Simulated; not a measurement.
A plane-wave DFT run (scalar-relativistic PAW potentials unless the input names others): input and command.

```yaml
crystal:
  lattice:
    - [3.9748989536, 0.0, 0.0]
    - [-1.9874494768, 3.4423634713, 0.0]
    - [0.0, 0.0, 4.9060444288]
  atoms:
    - { symbol: Al, position: [0.3333333333, 0.6666666667, 0.180349051] }
    - { symbol: Al, position: [0.6666666667, 0.3333333333, 0.7951913254] }
    - { symbol: Ni, position: [0.3333333333, 0.6666666667, 0.6924822778] }
    - { symbol: Ni, position: [0.6666666667, 0.3333333333, 0.317407745] }
    - { symbol: Ni, position: [0.0, 0.0, 0.5000838747] }
    - { symbol: Ni, position: [0.0, 0.0, 0.0012702676] }
basis:
  ecutwfc: 420
kpoints:
  mp_grid: { grid: [12, 12, 10] }
hamiltonian:
  xc: pbesol
scf:
  occupations: { method: methfessel_paxton, width: 5.0 }
  max_iter: 60
output:
  forces: true
  eigenvalues: true
  stress: true
```

```bash
dft run input.yaml --threads 2 --pin off --max-ram 5120MiB --backend cpu --events-out ev --progress --plain --runs-dir out
```

Abridged log:
```
Basis set: ecut = 420 eV, 1337 PW (Γ), exchange–correlation on 54×54×72 points (8 copies of the dense FFT grid, shifted against one another)
Bands: 78, of which v1, the nominal top of the filled ones, is band 39 counted from 1 (38 counted from 0)
Symmetry: 6 space group operations
k-points: 162 of 1440 (time reversal used)
SCF iter   1: F=—  HF=-24271.612578 eV  |F-HF|=—  |Δ(HF+E_count)|=         —  Δρ=7.72e-2  dr2=3.01e0  ethr=1.77e-3  ⟨swp⟩=10.2  Hψ=68506  notcnv=0
SCF iter   2: F=—  HF=-24271.296690 eV  |F-HF|=—  |Δ(HF+E_count)|=   3.16e-1  S|Δr|=    0.00e0  Δρ=2.92e-2  dr2=5.90e-1  ethr=1.77e-3  ⟨swp⟩=1.0  Hψ=14580  notcnv=0
SCF iter   3: F=—  HF=-24271.206007 eV  |F-HF|=—  |Δ(HF+E_count)|=   9.07e-2  S|Δr|=    0.00e0  Δρ=7.61e-3  dr2=6.27e-2  ethr=7.56e-4  ⟨swp⟩=1.0  Hψ=12457  notcnv=0
SCF iter   4: F=—  HF=-24271.196884 eV  |F-HF|=—  |Δ(HF+E_count)|=   9.12e-3  S|Δr|=    0.00e0  Δρ=1.94e-3  dr2=3.93e-3  ethr=8.03e-5  ⟨swp⟩=1.0  Hψ=13839  notcnv=0
SCF iter   5: F=—  HF=-24271.195991 eV  |F-HF|=—  |Δ(HF+E_count)|=   8.93e-4  S|Δr|=    0.00e0  Δρ=5.69e-4  dr2=2.84e-4  ethr=5.03e-6  ⟨swp⟩=1.0  Hψ=13247  notcnv=0
SCF iter   6: F=—  HF=-24271.195968 eV  |F-HF|=—  |Δ(HF+E_count)|=   2.33e-5  S|Δr|=    0.00e0  Δρ=2.59e-4  dr2=4.15e-5  ethr=3.65e-7  ⟨swp⟩=1.0  Hψ=12400  notcnv=0
SCF iter   7: F=—  HF=-24271.195889 eV  |F-HF|=—  |Δ(HF+E_count)|=   7.86e-5  S|Δr|=    0.00e0  Δρ=8.57e-5  dr2=4.05e-6  ethr=5.32e-8  ⟨swp⟩=1.0  Hψ=12407  notcnv=0
SCF iter   8: F=—  HF=-24271.195888 eV  |F-HF|=—  |Δ(HF+E_count)|=   5.43e-7  S|Δr|=    0.00e0  Δρ=2.11e-5  dr2=2.84e-7  ethr=5.20e-9  ⟨swp⟩=1.1  Hψ=12473  notcnv=0
SCF iter   9: F=-24271.195888 eV  HF=-24271.195888 eV  |F-HF|=7.27e-9  |Δ(HF+E_count)|=   8.15e-8  S|Δr|=    0.00e0  Δρ=3.89e-6  dr2=6.40e-9  ethr=1.28e-10  ⟨swp⟩=9.5  Hψ=48054  notcnv=0
SCF 1 converged in 9 iterations: F = -24271.195888 eV  dr2 = 6.40e-9
SCF converged after 9 iterations
Stability not checked: this state was not tested for a lower state beside it, because cold or Methfessel-Paxton smearing, or corrected tetrahedra, fill the levels in a way that the test cannot read (fill_not_monotonic; see scf.lower_state_search)
Free energy (F): -24271.195888 eV
Harris-Foulkes:  -24271.195888 eV  (|F-HF|=7.27e-9)
Internal energy: -24269.382664 eV  (E = F + TS)
E sigma→0 (E₀):  -24270.742582 eV
Entropy (-TS):   -1.813224 eV (-302.204 meV/atom)
Fermi energy:    16.540839 eV
Step filling:    the computed levels leave a gap of 0.0150 eV = 0.0 smearing widths at the electron count; against every level under it full and every level over it empty, smearing changes F+E_penalty+E_count by +1056.839 meV and its σ→0 estimate by +1510.145 meV
--- Forces (eV/Å), atoms counted from 1 ---
  atom   1  Al     0.00000000     0.00000000     0.42082986
  atom   2  Al     0.00000000     0.00000000     0.93224404
  atom   3  Ni     0.00000000     0.00000000    -0.78144746
  atom   4  Ni     0.00000000     0.00000000    -0.38248465
  atom   5  Ni     0.00000000     0.00000000    -0.04108606
  atom   6  Ni     0.00000000     0.00000000    -0.14805142
--- Stress (GPa, compression-positive) ---
       10.839020       0.000000       0.000000
        0.000000      10.839020       0.000000
        0.000000       0.000000       9.127951
  P = ⅓ Tr σ = 10.2687 GPa (102.687 kbar)
```

**Question.** What should be changed?

**Answer.** The fault is a smearing of electronvolts (scf.occupations: {"method": "gaussian", "width": 0.15} → {"method": "methfessel_paxton", "width": 5.0}, the first being the value of the sound run). Setting it back cures it. The run converged all the same, with an energy at zero smearing 206 meV/atom above the reference's, pressure 10.27 GPa, largest force 0.932 eV/Å, no gap on the mesh, so convergence alone doesn't show that an input is right. A reference run from the same start on usual settings converged with pressure 0.38 GPa, largest force 0.583 eV/Å, no gap on the mesh.

It took 73 s on 2 threads of Intel(R) Xeon(R) Processor @ 2.50GHz (Skylake/Cascade Lake) (shared host), peak memory 0.9 GiB.